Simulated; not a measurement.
KMgCl3 — 37Cl NMR of the central transition

Cell: a computed structure from the Materials Project (it need not be an observed phase), taken as it stands.

Space group Pnma (No. 62); a = 6.9985, b = 9.9160, c = 6.9559 Å.

| site | Wyckoff | site symmetry | x | y | z |
| --- | --- | --- | --- | --- | --- |
| K | 4c | .m. | 0.9663 | 0.7500 | 0.0068 |
| Mg | 4b | -1 | 0.0000 | 0.5000 | 0.5000 |
| Cl9 | 8d | 1 | 0.7131 | 0.9740 | 0.2874 |
| Cl13 | 4c | .m. | 0.4937 | 0.2500 | 0.0514 |

One atom of each set is listed.

Computed with an electronic-structure code: DFT, PBE, plane waves and PAW, scalar-relativistic, 420 eV cutoff, Γ-centred 4×3×4 k-points, Fermi–Dirac smearing 0.02 eV.

37Cl has I = 3/2 and Q = -63.93 mb (Pyykkö 2018); at 21.1 T its Larmor frequency is ν₀ = 73.4 MHz. Only the quadrupole interaction is simulated: positions count from each site's isotropic chemical shift, and shift anisotropy, dipolar and J coupling are left out.

**Question.** Simulate the second-order pattern (static powder, Gaussian broadening 9 kHz) of site Cl13 (2 Mg at 2.51 Å, angle 163°; also 2 K at 3.18–3.24 Å).

**Answer.** The calculation gives C_Q = -13.6 MHz and η = 0.06, so ν_Q = 6.81 MHz and the centre of gravity lies at -863 ppm (-63.3 kHz).

offset (kHz), height and a bar:
```
   -247.1          0 
   -237.0          0 
   -226.9         18 ######
   -216.8         62 ###################
   -206.7         81 ########################
   -196.6        100 ##############################
   -186.5         74 ######################
   -176.4         59 ##################
   -166.3         51 ###############
   -156.3         46 ##############
   -146.2         43 #############
   -136.1         41 ############
   -126.0         39 ############
   -115.9         37 ###########
   -105.8         36 ###########
    -95.7         35 ##########
    -85.6         34 ##########
    -75.5         33 ##########
    -65.4         33 ##########
    -55.4         32 ##########
    -45.3         32 ##########
    -35.2         32 ##########
    -25.1         32 ##########
    -15.0         32 ##########
     -4.9         31 #########
      5.2         26 ########
     15.3         25 ########
     25.4         26 ########
     35.5         27 ########
     45.5         29 #########
     55.6         31 #########
     65.7         33 ##########
     75.8         36 ###########
     85.9         41 ############
     96.0         50 ###############
    106.1         73 ######################
    116.2         87 ##########################
    126.3         22 #######
    136.4          0 
    146.4          0
```

At Cl13 V_zz points along the line of its two bonds (within 1°).

The run behind this (20 atoms in its input) needed 86 s of wall time on one thread of Arm Neoverse V1. Command: `dft run input.yaml --threads 1 --pin off --max-ram 2560MiB --backend cpu --events-out ev --progress --plain --runs-dir out`. The host was shared, and the program was a development build.
